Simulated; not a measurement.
# Hf$_{2}$Pd (I4/mmm)

Method: DFT r2SCAN, scalar-relativistic, plane waves, PAW.

Plane waves to 500 eV, a k mesh through Γ of 18×18×18 on the computed 3-atom cell and Gaussian smearing (0.10 eV); no spin polarisation.

The structure is relaxed at this level of theory with its symmetry kept. Whether it is the stable form of this composition wasn't checked.

Symmetry: I4/mmm, No. 139, tetragonal system. The conventional cell has a = 3.269 Å, b = 3.269 Å, c = 10.823 Å, α = 90.00°, β = 90.00°, γ = 90.00°. Around Hf (site symmetry 4mm) lie 4 Pd at 2.88 Å and 8 Hf at 3.05 to 3.27 Å. Pd (site symmetry 4/mmm) has 8 Hf at 2.88 Å and 4 Pd at 3.27 Å as nearest neighbours.

| Property | Result |
| --- | --- |
| Volume per atom | 19.27 Å³ |
| Formation energy from the elements' standard states (uncorrected) | -0.515 eV/atom |
| Generalised Kohn–Sham band gap | none (metal) |
| Density of states at the Fermi level | 1.69 states/eV per cell |
| Löwdin character within 0.5 eV of the Fermi level | Hf 5d 68 %, Pd 4d 12 %, unprojected 14 % |

Spin-orbit coupling is left out, which matters for the bands of heavy elements.

Cost: 1 run of about 8.5 core-minutes, on Arm Neoverse V1 (shared hosts).